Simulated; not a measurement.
**Two runs on NiCl2**

Structure from Materials Project entry mp-27396 (possibly hypothetical), not relaxed further.

First run: DFT, r2SCAN, all-electron PAW with datasets made for the crystal, scalar-relativistic.

Command: `dft run input.yaml --threads 1 --pin off --max-ram 6144MiB --backend cpu --events-out ev --progress --plain --runs-dir out` The run took 2.9 min on 1 thread of AMD EPYC 9R45 96-Core Processor (Zen 5) (shared host), peak memory 2.6 GiB.

```yaml
crystal:
  lattice:
    - [1.7357220491, 1.0021195923, 5.9576157541]
    - [-1.7357220491, 1.0021195923, 5.9576157541]
    - [0.0, -2.0042391846, 5.9576157541]
  atoms:
    - { symbol: Ni, position: [0.0, 0.0, 0.0], spin: 1.5 }
    - { symbol: Cl, position: [0.25986553, 0.25986553, 0.25986553] }
    - { symbol: Cl, position: [0.74013447, 0.74013447, 0.74013447] }
magnetization:
  spin_polarized: true
kpoints:
  mp_grid: { grid: [14, 14, 14] }
  band_path:
    path:
      - [0.0, 0.0, 0.0]
      - [0.5, 0.5, 0.5]
      - [0.8144706763, 0.1855293237, 0.5]
      - [0.5, -0.1855293237, 0.1855293237]
      - [0.5, 0.0, 0.0]
      - [0.0, 0.0, 0.0]
      - [0.3427646619, -0.3427646619, 0.0]
      - [0.6572353381, 0.0, 0.3427646619]
      - [0.5, 0.0, 0.5]
    npoints: 8
scf:
  occupations: { method: fermi_dirac, width: 0.03 }
hamiltonian:
  xc: r2scan
  pseudopotentials: { kind: all_electron, datasets: crystal }
output:
  forces: true
  stress: true
  eigenvalues: true
  efg: { contact_densities: true }
```

Result: converged; pressure 0.16 GPa; largest force 0.032 eV/Å; moment 2.00 μB; 12 SCF iterations.

Semilocal functionals without U often leave such compounds metallic or with too small a gap, and the real magnetic order may differ.

The input is then changed:

```diff
@@ -26,4 +26,6 @@
 scf:
   occupations: { method: fermi_dirac, width: 0.03 }
+  algorithm: direct_min
+  n_extra_bands: 32
 hamiltonian:
   xc: r2scan
```

Question: What does the second run give?

Answer: It was refused before any iteration. The program says:
```
Error: hamiltonian.pseudopotentials.datasets: crystal, beside a feature not held to (scf.algorithm: direct_min / scf.convergence.dm_fallback; scf.algorithm: direct_min) — the datasets of this kind: all_electron run are made for its crystal, and no such run has been held to what stands beside, or a reason given rules it out; change each as told or leave it out, or set another kind (and leave the keys of all_electron out)
```
